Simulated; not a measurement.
Crystal: CuO.

```
CELL_PARAMETERS angstrom
4.16094 0.00000 0.00000
0.00000 4.16094 0.00000
0.00000 0.00000 3.88764
ATOMIC_POSITIONS crystal
Cu 0.50000 0.00000 0.50000
Cu 0.00000 0.50000 0.50000
Cu 0.00000 0.00000 0.00000
O 0.00000 0.00000 0.50000
O 0.50000 0.00000 0.00000
O 0.00000 0.50000 0.00000
```

Measurements of this composition are mostly on another form, of space group No. 15.

Base run:

| Property | Result |
| --- | --- |
| Program | unnamed code |
| Functional | r2SCAN |
| Potentials or basis | built-in PAW |
| Cutoff | 500 eV |
| Density cutoff | 2000 eV |
| k mesh | 7 × 7 × 7 |
| Occupations | fermi-dirac, width 0.05 eV |
| Spin | no spin polarisation |

Its results: band gap on the k mesh none (metal or under the smearing width); pressure -4.8 GPa.

Problem. After a change of settings the same cell gave: band gap on the k mesh none (metal or under the smearing width); pressure -5.5 GPa. Which change was it?
A. functional from r2SCAN to PBEsol; cutoff from 500 eV to 420 eV; density cutoff from 2000 eV to 1680 eV; hubbard terms from none to Cu d U = 5.3 eV; hubbard projectors from none to ortho-atomic (the default)
B. functional from r2SCAN to PBEsol; cutoff from 500 eV to 420 eV; density cutoff from 2000 eV to 1680 eV
C. functional from r2SCAN to LDA; cutoff from 500 eV to 420 eV; density cutoff from 2000 eV to 1680 eV
D. functional from r2SCAN to BLYP; cutoff from 500 eV to 420 eV; density cutoff from 2000 eV to 1680 eV

Solution. B.

Caveats: an odd number of electrons without spin polarisation forces a metal; a magnetic or distorted state may lie lower; the run has no spin polarisation; semilocal functionals often make such compounds metallic where correlation or magnetic order opens a gap, which also shifts bond lengths; the PAW data sets come from PBE, with cores solved anew for the run's functional, which leaves a small shift of forces and pressure; the density of states is complete only up to the lowest level of the last band computed (some runs).

Not every run made on this cell is shown here.

Run times: 7 timed runs behind this (inputs of 6 atoms) took 7.9 to 18 s of wall time each (median 14 s), on 2 threads of various Arm Neoverse and Intel Xeon processors. Among them: LDA band structure, 13 s; PBEsol+U band structure (2 runs), 14 to 16 s each; r2SCAN band structure, 18 s. Launch command: `dft run input.yaml --threads 2 --pin off --max-ram 5632MiB --backend cpu --events-out ev --progress --plain --runs-dir out`. Each time covers all that its run computed. The hosts were shared, and the program was a development build.
